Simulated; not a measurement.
# What LaAl must beat in the La–Al system

Method: DFT PBE, scalar-relativistic, plane waves, PAW. Settings: cutoff 420 eV, Γ-centred meshes spaced at most about 0.3 Å⁻¹, and about 0.25 Å⁻¹ or finer for metals (2π included), Gaussian smearing. No spin polarisation.

Formation energies are uncorrected and refer to the elements' standard structures at the same level.

These are static total energies at zero pressure. The k mesh leaves some 4 meV/atom of noise in the energy of each metallic cell.

The table holds the lowest structure computed at each composition within 0.1 eV/atom of the hull, and the phase in question; other known phases may be missing.

```tsv
phase	form	source	x(Al)	ΔE_f (eV/atom)
La	element	-	0.0000	0.000
La3Al	Ni3Sn (D0_19) type, P6_3/mmc	Materials Project	0.2500	-0.200
La16Al13	P-62m	COD	0.4483	-0.360
LaAl	Cmcm	Materials Project	0.5000	?
LaAl2	cubic Laves (C15) type, Fd-3m	Materials Project	0.6667	-0.494
LaAl3	Ni3Sn (D0_19) type, P6_3/mmc	Materials Project	0.7500	-0.448
La3Al11	Immm	Materials Project	0.7857	-0.390
Al	element	-	1.0000	0.000
```

Q: Below what formation energy would LaAl be stable against the other rows?

A: The lowest mixture at x = 0.5000 joins La16Al13 (x = 0.4483) and LaAl2 (x = 0.6667). The lever rule gives a share t = (0.5000 − 0.4483)/(0.6667 − 0.4483) = 0.237 of the atoms in LaAl2, so the tie line stands at -0.360 + 0.237 × (-0.494 − (-0.360)) = -0.392 eV/atom.

Q: Does it get there?

A: The cell (Cmcm; a = 9.496 Å, b = 7.763 Å, c = 5.763 Å) has -0.408 eV/atom, 16 meV/atom below the line. So it is stable against the phases computed.
